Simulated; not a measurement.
# InGaP2: zone-centre modes

All numbers below come from DFT r2SCAN, scalar-relativistic, plane waves, PAW. Settings: plane waves to 500 eV, k-mesh 12×12×12 (Γ-centred), Gaussian smearing 0.05 eV. No spin polarisation.

The undisturbed cell (as given, not relaxed at this level, and it needn't be the usual structure):

```
CELL_PARAMETERS angstrom
2.02737 1.17050 6.63434
-2.02737 1.17050 6.63434
0.00000 -2.34101 6.63434
ATOMIC_POSITIONS crystal
In 0.50025 0.50025 0.50025
Ga 0.00022 0.00022 0.00022
P 0.11958 0.11958 0.11958
P 0.62996 0.62996 0.62996
```

Harmonic modes by finite displacements of 0.02 Å, without the LO–TO term.

Q: At this geometry, is the structure stable against these modes?

A: Yes: no mode is imaginary beyond 10 cm⁻¹, and only the three translations lie near zero.

Q: List the wavenumbers in cm⁻¹.

A: 0, 0, 0, 70, 70, 193, 301, 301, 316, 319, 319, 343.

Cost: 1 run of about 20 core-minutes, on Oxide Virtual Turin-like Processor (Zen 5) (shared hosts).